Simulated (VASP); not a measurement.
# CsI (Fm-3m) in VASP: a series of runs

Runs on CsI. Level: PBEsol. Tasks: single point.

All numbers are computed with VASP 6.6.1; they aren't measurements. Logs are shortened: lines on timing, memory, paths and dates and some standing lists are left out, and cuts for length are marked.

### 1 The crystal as given

The structure is cubic, space group Fm-3m (No. 225). Conventional cell: a = 7.810 Å, b = 7.810 Å, c = 7.810 Å, α = 90.00°, β = 90.00°, γ = 90.00°. Cs (site symmetry m-3m) has 6 I at 3.91 Å as nearest neighbours. I (site symmetry m-3m) is surrounded by 6 Cs at 3.91 Å.

The cell comes from a database or a generator and needn't be the stable form of this composition.

### 2 Single point, PBEsol

INCAR reads:

```
SYSTEM = CsI
ADDGRID = .False. ; ALGO = Normal
EDIFF = 1E-6 ; ENCUT = 340
GGA = PS ; ISIF = 2
ISMEAR = 0 ; LASPH = .True.
LCHARG = .False. ; LREAL = .False.
LWAVE = .False. ; NELM = 100
PREC = Accurate ; SIGMA = 0.05
```

KPOINTS reads:

```
k-points
0
Gamma
  3 3 3
  0 0 0
```

POSCAR reads:

```
CsI
1.0
    0.0000000000      3.9050812520      3.9050812520
    3.9050812520      0.0000000000      3.9050812520
    3.9050812520      3.9050812520      0.0000000000
Cs I
1 1
Direct
    0.0068730000      0.0052240000      0.0037130000
    0.4739350000      0.5114000000      0.5078310000
```

Potentials or basis: VASP PAW PBE potentials, release 64 (Cs_sv, I).

Started as:

```bash
$ cat potpaw_PBE.64/Cs_sv/POTCAR potpaw_PBE.64/I/POTCAR > POTCAR
$ mpirun -np 1 vasp_std > vasp.out
```

OUTCAR:

```text
SYSTEM = CsI
   EDIFF = 1E-6
   ENCUT = 340
   GGA = PS
   ISIF = 2
   ISMEAR = 0
   LASPH = .True.
   LREAL = .False.
   NELM = 100
   PREC = Accurate

 Found     14 irreducible k-points:

 Following reciprocal coordinates:
            Coordinates               Weight
  0.000000  0.000000  0.000000      1.000000
  0.333333  0.000000  0.000000      2.000000
  0.000000  0.333333  0.000000      2.000000
  0.000000  0.000000  0.333333      2.000000
  0.333333  0.333333  0.333333      2.000000
  0.333333  0.333333  0.000000      2.000000
   k-points           NKPTS =     14   k-points in BZ     NKDIM =     14   number of bands    NBANDS=     12
   number of dos      NEDOS =    301   number of ions     NIONS =      2
   total plane-waves  NPLWV =  46656
   dimension x,y,z NGX =    36 NGY =   36 NGZ =   36
   dimension x,y,z NGXF=    72 NGYF=   72 NGZF=   72
   ions per type =               1   1
   NGX,Y,Z   is equivalent  to a cutoff of  10.84, 10.84, 10.84 a.u.
   NGXF,Y,Z  is equivalent  to a cutoff of  21.67, 21.67, 21.67 a.u.
 SYSTEM =  CsI
   PREC   = accura    normal or accurate (medium, high low for compatibility)
   ISTART =      0    job   : 0-new  1-cont  2-samecut
   ICHARG =      2    charge: 1-file 2-atom 10-const
   ISPIN  =      1    spin polarized calculation?
   LNONCOLLINEAR =      F non collinear calculations
   LSORBIT =      F    spin-orbit coupling
   LASPH  =      T    aspherical Exc in radial PAW
   ENCUT  =  340.0 eV  24.99 Ry    5.00 a.u.   8.30  8.30  8.30*2*pi/ulx,y,z
   NELM   =    100;   NELMIN=  2; NELMDL= -5     # of ELM steps
   EDIFF  = 0.1E-05   stopping-criterion for ELM
   LREAL  =      F    real-space projection
   EDIFFG = 0.1E-04   stopping-criterion for IOM
   NSW    =      0    number of steps for IOM
   IBRION =     -1    ionic relax: 0-MD 1-quasi-New 2-CG
   NFREE  =      0    steps in history (QN), initial steepest desc. (CG)
   ISIF   =      2    stress and relaxation
   ISYM   =      2    0-nonsym 1-usesym 2-fastsym
   POTIM  = 0.5000    time-step for ionic-motion
   TEBEG  =    0.0;   TEEND  =   0.0 temperature during run
   PSTRESS=    0.0 pullay stress
   NELECT =      16.0000    total number of electrons
   NUPDOWN=      -1.0000    fix difference up-down
   EMIN   =  10.00;   EMAX   =-10.00  energy-range for DOS
   EFERMI =   0.00;   METHOD = LEGACY
   ISMEAR =     0;   SIGMA  =   0.05  broadening in eV -4-tet -1-fermi 0-gaus
   EFERMI_NEDOS =   21; number of points for ismear=-14 and -15
   IALGO  =     38    algorithm
   IMIX   =      4    mixing-type and parameters
     AMIX     =   0.40;   BMIX     =  1.00
     AMIX_MAG =   1.60;   BMIX_MAG =  1.00
  volume/ion in A,a.u.               =      59.55       401.87
  Fermi-wavevector in a.u.,A,eV,Ry     =   0.838445  1.584432  9.564767  0.702991
  Thomas-Fermi vector in A             =   1.952501
   LORBIT       =      0    0 simple, 1 ext, 2 COOP (PROOUT), +10 PAW based schemes
   GGA     = PS    functional components
   LHFCALC =     F    Hartree Fock is set to
   AEXX    =    0.0000 exact exchange contribution
   IVDW    =     0    specifies the selected vdW correction
   LEPSILON=     F    determine dielectric tensor
   LRPA    =     F    only Hartree local field effects (RPA)
 non-spin polarized calculation
 Gauss-broadening in eV      SIGMA  =   0.05
  energy-cutoff  :      340.00
  volume of cell :      119.10
 maximum number of plane-waves:      1700
 NGX is ok and might be reduce to    36
   NGX = 17   NGY = 17   NGZ = 17

 number of electron      16.0000000 magnetization

 Free energy of the ion-electron system (eV)
  ---------------------------------------------------
  ext. energy  EPLUGINS =         0.00000000
  ---------------------------------------------------
  free energy    TOTEN  =        -5.74453483 eV

  energy without entropy =       -5.74453483  energy(sigma->0) =       -5.74453483

 E-fermi :  -0.5956     XC(G=0):  -6.8700

 val. band max:       -0.8544592477   @ k =   0.0000   0.0000   0.0000
 cond. band min:       2.9285586986   @ k =   0.0000   0.0000   0.0000
 fundamental gap:      3.7830179463
 Fermi energy:        -0.5955681213

 k-point     1 :       0.0000    0.0000    0.0000
  band No.  band energies     occupation
      1     -20.7916      2.00000
      2     -11.0686      2.00000
      3      -7.5751      2.00000
      4      -7.5729      2.00000
      5      -7.5714      2.00000
      6      -0.8556      2.00000
      7      -0.8547      2.00000
      8      -0.8545      2.00000
      9       2.9286      0.00000
     10       4.7631      0.00000
     11       4.7763      0.00000
     12       4.7943      0.00000

 k-point     2 :       0.3333    0.0000    0.0000
  band No.  band energies     occupation
      1     -20.7860      2.00000
      2     -11.0964      2.00000
      3      -7.5779      2.00000
      4      -7.5763      2.00000
      5      -7.5430      2.00000
      6      -1.4762      2.00000
      7      -1.1095      2.00000
      8      -1.1090      2.00000
      9       4.4574      0.00000
     10       5.0424      0.00000
     11       5.7341      0.00000
     12       5.7389      0.00000

 k-point     3 :       0.0000    0.3333    0.0000
  band No.  band energies     occupation
      1     -20.7859      2.00000
      2     -11.0982      2.00000
      3      -7.5795      2.00000
      4      -7.5767      2.00000
      5      -7.5396      2.00000
      6      -1.4763      2.00000
      7      -1.1054      2.00000
      8      -1.0995      2.00000
      9       4.4606      0.00000
     10       4.9961      0.00000
     11       5.7112      0.00000
     12       5.7214      0.00000

 k-point     4 :       0.0000    0.0000    0.3333
  band No.  band energies     occupation
      1     -20.7859      2.00000
      2     -11.0983      2.00000
      3      -7.5796      2.00000
      4      -7.5766      2.00000
      5      -7.5395      2.00000
      6      -1.4763      2.00000
      7      -1.1053      2.00000
      8      -1.0993      2.00000
      9       4.4607      0.00000
     10       4.9951      0.00000
     11       5.7107      0.00000
     12       5.7211      0.00000

 k-point     5 :       0.3333    0.3333    0.3333
  band No.  band energies     occupation
      1     -20.7860      2.00000
      2     -11.0974      2.00000
      3      -7.5782      2.00000
      4      -7.5771      2.00000
      5      -7.5411      2.00000
      6      -1.4763      2.00000
      7      -1.1071      2.00000
      8      -1.1039      2.00000
      9       4.4589      0.00000
     10       5.0172      0.00000
     11       5.7194      0.00000
     12       5.7311      0.00000

 k-point     6 :       0.3333    0.3333    0.0000
  band No.  band energies     occupation
      1     -20.7843      2.00000
      2     -11.0630      2.00000
      3      -7.6399      2.00000
      4      -7.6218      2.00000
      5      -7.6142      2.00000
      6      -1.3237      2.00000
      7      -0.9420      2.00000
      8      -0.9363      2.00000
      9       3.7882      0.00000
     10       4.3822      0.00000
     11       5.8539      0.00000
     12       6.6813      0.00000

 [... further k-points ...]

------------------------ aborting loop because EDIFF is reached ----------------------------------------

  FORCE on cell =-STRESS in cart. coord.  units (eV):
  Direction    XX          YY          ZZ          XY          YZ          ZX
  --------------------------------------------------------------------------------------
  -------------------------------------------------------------------------------------
  Total       -0.4027183     -0.3354486     -0.3460624      0.0048610     -0.0126372      0.0044937
  in kB       -5.4174107     -4.5124913     -4.6552688      0.0653911     -0.1699975      0.0604499
  external PRESSURE =      -4.8617236 kB  Pullay stress =       0.0000000 kB

 VOLUME and BASIS-vectors are now :
 -----------------------------------------------------------------------------
  energy-cutoff  :      340.00
  volume of cell :      119.10
      direct lattice vectors                 reciprocal lattice vectors
     0.000000000  3.905081252  3.905081252    -0.128038309  0.128038309  0.128038309
     3.905081252  0.000000000  3.905081252     0.128038309 -0.128038309  0.128038309
     3.905081252  3.905081252  0.000000000     0.128038309  0.128038309 -0.128038309

 POSITION                                       TOTAL-FORCE (eV/Angst)
 -----------------------------------------------------------------------------------
      0.03490      0.04134      0.04724         0.024829     -0.072742     -0.067051
      3.98018      3.83388      3.84781        -0.024829      0.072742      0.067051
 -----------------------------------------------------------------------------------
    total drift:                                0.000130      0.000152      0.000116

  FREE ENERGIE OF THE ION-ELECTRON SYSTEM (eV)
  ---------------------------------------------------
  free  energy   TOTEN  =        -5.7445348317 eV

  energy  without entropy=       -5.7445348317  energy(sigma->0) =       -5.74453483
```

Wall time 9.8 s (1 thread of AMD EPYC 9R45 (Zen 5), shared host); peak memory 0.16 GiB.

These settings aren't checked as converged: the numbers below hold their error.

Results:

| Property | Result |
| --- | --- |
| Free energy | -5.7445 eV |
| Pressure | -0.5 GPa |
| Largest force | 0.102 eV/Å |
| Band gap on the k mesh | 3.78 eV, direct |

Caveat: the k mesh is coarse (spacing up to 0.46 Å⁻¹), so the values aren't converged; the PAW data sets were made with another functional, which shifts forces and pressure a little; spin-orbit coupling is left out, which moves the levels of the heavy elements.

### 3 Single point, PBEsol

INCAR, as its differences from that of step 2:

```diff
@@ -2,3 +2,3 @@
 ADDGRID = .False. ; ALGO = Normal
-EDIFF = 1E-6 ; ENCUT = 340
+EDIFF = 1E-6 ; ENCUT = 220
 GGA = PS ; ISIF = 2
```

KPOINTS reads:

```
k-points
0
Gamma
  4 4 4
  0 0 0
```

POSCAR reads:

```
CsI
1.0
    0.0000000000      3.9050812520      3.9050812520
    3.9050812520      0.0000000000      3.9050812520
    3.9050812520      3.9050812520      0.0000000000
Cs I
1 1
Direct
    0.0000000000      0.0000000000      0.0000000000
    0.5000000000      0.5000000000      0.5000000000
```

Potentials or basis: VASP PAW PBE potentials, release 64 (Cs_sv, I).

Started as:

```bash
$ cat potpaw_PBE.64/Cs_sv/POTCAR potpaw_PBE.64/I/POTCAR > POTCAR
$ mpirun -np 1 vasp_std > vasp.out
```

OUTCAR:

```text
SYSTEM = CsI
   EDIFF = 1E-6
   ENCUT = 220
   GGA = PS
   ISIF = 2
   ISMEAR = 0
   LASPH = .True.
   LREAL = .False.
   NELM = 100
   PREC = Accurate

 Found      8 irreducible k-points:

 Following reciprocal coordinates:
            Coordinates               Weight
  0.000000  0.000000  0.000000      1.000000
  0.250000  0.000000  0.000000      8.000000
  0.500000  0.000000  0.000000      4.000000
  0.250000  0.250000  0.000000      6.000000
  0.500000  0.250000  0.000000     24.000000
 -0.250000  0.250000  0.000000     12.000000
[... 161 lines left out ...]
     10       4.8711      0.00000
     11       5.7890      0.00000
     12       5.9564      0.00000

 [... further k-points ...]
[... 5 lines left out ...]
  --------------------------------------------------------------------------------------
  -------------------------------------------------------------------------------------
  Total       -0.4560524     -0.4560524     -0.4560524     -0.0000000     -0.0000000     -0.0000000
  in kB       -6.1348661     -6.1348661     -6.1348661     -0.0000000     -0.0000000     -0.0000000
  external PRESSURE =      -6.1348661 kB  Pullay stress =       0.0000000 kB

 VOLUME and BASIS-vectors are now :
 -----------------------------------------------------------------------------
  energy-cutoff  :      220.00
  volume of cell :      119.10
      direct lattice vectors                 reciprocal lattice vectors
     0.000000000  3.905081252  3.905081252    -0.128038309  0.128038309  0.128038309
     3.905081252  0.000000000  3.905081252     0.128038309 -0.128038309  0.128038309
     3.905081252  3.905081252  0.000000000     0.128038309  0.128038309 -0.128038309

 POSITION                                       TOTAL-FORCE (eV/Angst)
 -----------------------------------------------------------------------------------
      0.00000      0.00000      0.00000         0.000000      0.000000      0.000000
      3.90508      3.90508      3.90508        -0.000000     -0.000000     -0.000000
 -----------------------------------------------------------------------------------
    total drift:                                0.000000      0.000000      0.000000

  FREE ENERGIE OF THE ION-ELECTRON SYSTEM (eV)
  ---------------------------------------------------
  free  energy   TOTEN  =        -5.7549204338 eV

  energy  without entropy=       -5.7549204338  energy(sigma->0) =       -5.75492043
```

stdout:

```text
POSCAR found type information on POSCAR CsI
 POSCAR found :  2 types and       2 ions
 scaLAPACK will be used
 -----------------------------------------------------------------------------
|                                                                             |
|                                                                             |
|     You enforced a specific xc type in the INCAR file but a different       |
|     I HOPE YOU KNOW WHAT YOU ARE DOING!                                     |
|                                                                             |
 -----------------------------------------------------------------------------

 LDA part: xc-table for (Slater+PW92), standard interpolation
 POSCAR, INCAR and KPOINTS ok, starting setup
 FFT: planning ... GRIDC
 FFT: planning ... GRID_SOFT
 FFT: planning ... GRID
 WAVECAR not read
 entering main loop
```

Wall time 4.1 s (1 thread of AMD EPYC 9R45 (Zen 5), shared host); peak memory 0.11 GiB.

The run converged, but some of its settings lie outside the range that counts as converged, so its numbers aren't taken as properties of the crystal.

What came out:

| Item | Value |
| --- | --- |
| Free energy | -5.7549 eV |
| Band gap on the k mesh | 3.78 eV, direct |

Caveat: the cutoff is under 1.25 times the usual one of these potentials, so pressure, stress and relaxed cells hold a basis-set (Pulay) error; the PAW data sets were made with another functional, which shifts forces and pressure a little; spin-orbit coupling is left out, which moves the levels of the heavy elements.

### 4 Single point, PBEsol

INCAR is that of step 3.

KPOINTS is that of step 3.

POSCAR reads:

```
CsI
1.0
    0.0000000000      3.9050812520      3.9050812520
    3.9050812520      0.0000000000      3.9050812520
    3.9050812520      3.9050812520      0.0000000000
Cs I
1 1
Direct
    0.0068730000      0.0052240000      0.0037130000
    0.4739350000      0.5114000000      0.5078310000
```

Started as:

```bash
$ cat potpaw_PBE.64/Cs_sv/POTCAR potpaw_PBE.64/I/POTCAR > POTCAR
$ mpirun -np 1 vasp_std > vasp.out
```

Run time: 9.4 s. Hardware: 1 thread of AMD EPYC 9R45 (Zen 5), shared host; peak memory 0.12 GiB.

These settings aren't checked as converged: the numbers below hold their error.

Results:

- Free energy: -5.7468 eV
- Largest force: 0.103 eV/Å
- Band gap on the k mesh: 3.78 eV, direct

Caveat: the cutoff is under 1.25 times the usual one of these potentials, so pressure, stress and relaxed cells hold a basis-set (Pulay) error; the PAW data sets were made with another functional, which shifts forces and pressure a little; spin-orbit coupling is left out, which moves the levels of the heavy elements.
